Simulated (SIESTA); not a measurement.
# CsAu under changes of volume

One of the cells (38.600 Å³/atom); the others are scaled copies at fixed shape and fractional positions:

```xyz
2
Lattice="4.2580 0.0000 0.0000 0.0000 4.2580 0.0000 0.0000 0.0000 4.2580" Properties=species:S:1:pos:R:3 pbc="T T T"
Au    0.0000    0.0000    0.0000
Cs    2.1290    2.1290    2.1290
```

```yaml
Program: SIESTA 5.4.2
Functional: LDA
Potentials_or_basis: PseudoDojo 0.4 standard (LDA files)
Basis: DZP (energy shift 0.003 Ry; two zetas on semicore shells; d shell added on Cs)
Grid_cutoff: 800 Ry
Energy_shift: 0.003 Ry
k_mesh: 6 × 6 × 6
Occupations: fermi-dirac, width 0.05 eV
Spin: no spin polarisation
```

```tsv
volume (Å³/atom)	energy over the lowest point (meV/atom)	pressure (GPa)	gap on the mesh (eV)
36.284	0.00	-3.3	0.63
37.056	16.25	-3.5	0.65
37.828	33.28	-3.6	0.68
38.600	50.85	-3.7	0.70
39.372	68.77	-3.7	0.72
40.144	86.87	-3.8	0.74
40.916	?	?	?
```

Problem. What does the run at 40.916 Å³/atom give?

Solution. Energy over the lowest point 105.06 meV/atom; pressure -3.8 GPa; gap on the mesh 0.76 eV.

Worked out: A Birch-Murnaghan fit of order 3 (a polynomial in V^(-2/3)) to the other rows has no minimum within the range. It gives 105.01 meV/atom at 40.916 Å³/atom, against the run's 105.06, and -dE/dV = -3.8 GPa, against -3.8. A straight line through the other rows of the gap, of slope 1.1 eV per unit of ln V, extrapolates to 0.76 eV, against the run's 0.76.

Energies are extrapolated to zero smearing.

Caveats: short orbitals over semicore shells can move pressures by several GPa; spin-orbit coupling is left out, which moves the levels of the heavy elements; the basis of atomic orbitals isn't converged, which shifts pressures, moduli and gaps.

A mesh can miss the band edges.

Run times: 7 timed runs behind this (LDA single point; inputs of 2 atoms) took 1.8 to 2.1 min of wall time each (median 1.8 min), on one thread of Intel Xeon at 2.5 GHz (Skylake/Cascade Lake). Launch command of the longest: `siesta < CsAu.fdf > CsAu.out 2>&1`. The hosts were shared, so the times are rough.
